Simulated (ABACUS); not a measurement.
LaMg:

```
CELL_PARAMETERS angstrom
3.96500 0.00000 0.00000
0.00000 3.96500 0.00000
0.00000 0.00000 3.96500
ATOMIC_POSITIONS crystal
La 0.50000 0.50000 0.50000
Mg 0.00000 0.00000 0.00000
```

| Quantity | Value |
| --- | --- |
| Program | ABACUS 3.10.1 |
| Task | single point |
| Functional | PBE |
| Potentials or basis | PseudoDojo NC SR 0.4.1 PBE standard |
| Cutoff | 1510 eV |
| Density cutoff | 6041 eV |
| Basis | DZP LCAO (the cutoffs set its grid) |
| k mesh | 7 × 7 × 7 |
| Occupations | fermi-dirac, width 0.05 eV |
| Spin | no spin polarisation |

On this cell: pressure -0.2 GPa; largest force zero by symmetry; band gap on the k mesh none (metal or under the smearing width).

The same run follows on a disturbed copy (atoms moved at random, drawn with an rms of 0.05 Å):

```xyz
2
Lattice="3.9650 0.0000 0.0000 0.0000 3.9650 0.0000 0.0000 0.0000 3.9650" Properties=species:S:1:pos:R:3 pbc="T T T"
La    2.0215    1.9338    2.0333
Mg    0.0084    0.0038    0.0587
```

**Question.** What changes?

**Answer.** The energy (extrapolated to zero smearing) moves by +2.8 meV/atom; pressure -0.1 GPa; largest force 0.182 eV/Å; band gap on the k mesh none (metal or under the smearing width).

Forces on the atoms (eV/Å):
```
La  -0.090  0.156  0.021
Mg   0.090 -0.156 -0.021
```

Caveats: the atomic orbitals were generated for these runs and aren't a published set; the basis of atomic orbitals isn't converged, which shifts pressures, moduli and gaps.

Of two timed runs behind this (PBE single point; inputs of 2 atoms), the shorter took 4.4 s of wall time and the longer 6.3 s, on 4 MPI ranks of AMD EPYC 9B45 (Zen 5). Launch command: `OMP_NUM_THREADS=1 mpirun -np 4 abacus > log`. The hosts were shared, so the times are rough.
